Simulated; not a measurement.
A plane-wave DFT run (scalar-relativistic PAW potentials unless the input names others): input and command.

```yaml
crystal:
  lattice:
    - [0.0, 4.0684729906, 4.4210877539]
    - [2.365090051, 0.0, 4.4210877539]
    - [2.365090051, 4.0684729906, 0.0]
  atoms:
    - { symbol: Ti, position: [0.75, 0.75, 0.75] }
    - { symbol: Ti, position: [0.5, 0.5, 0.5] }
    - { symbol: Si, position: [0.0868244589, 0.4131755411, 0.0868244589] }
    - { symbol: Si, position: [0.4131755411, 0.0868244589, 0.4131755411] }
    - { symbol: Si, position: [0.1631755411, 0.8368244589, 0.1631755411] }
    - { symbol: Si, position: [0.8368244589, 0.1631755411, 0.8368244589] }
basis:
  ecutwfc: 420
kpoints:
  mp_grid: { grid: [14, 14, 14] }
hamiltonian:
  xc: pbe
  pseudopotentials: { kind: nc }
scf:
  occupations: { method: gaussian, width: 0.15 }
  max_iter: 100
output:
  forces: true
  eigenvalues: true
  stress: true
magnetization:
  spin_polarized: true
  spin_orbit: true
```

```bash
dft run input.yaml --threads 1 --pin off --max-ram 2560MiB --backend cpu --events-out ev --progress --plain --runs-dir out
```

Q: What will the program do with this input?

A: The program refuses it, because of spin-orbit coupling on scalar files and without noncollinear: true (magnetization: not typed → {"spin_polarized": true, "spin_orbit": true}; hamiltonian.pseudopotentials: not typed → {"kind": "nc"}). Without those keys it is accepted.

Abridged log:
```
Error: 2 input errors — fix all and re-run
  1. inconsistent input (magnetization.spin_orbit, magnetization.noncollinear): true requires noncollinear: true — spin–orbit coupling acts on 2-spinor wavefunctions; set both flags
  2. inconsistent input (magnetization.spin_orbit, hamiltonian.pseudopotentials.kind): true requires a fully-relativistic hamiltonian.pseudopotentials.kind (nc_fr or paw_fr), or kind: all_electron without datasets and paw, which then solves Dirac's equation on LAPW. paw_fr resolves this project's PAW files (source: dft) by j as it reads them
```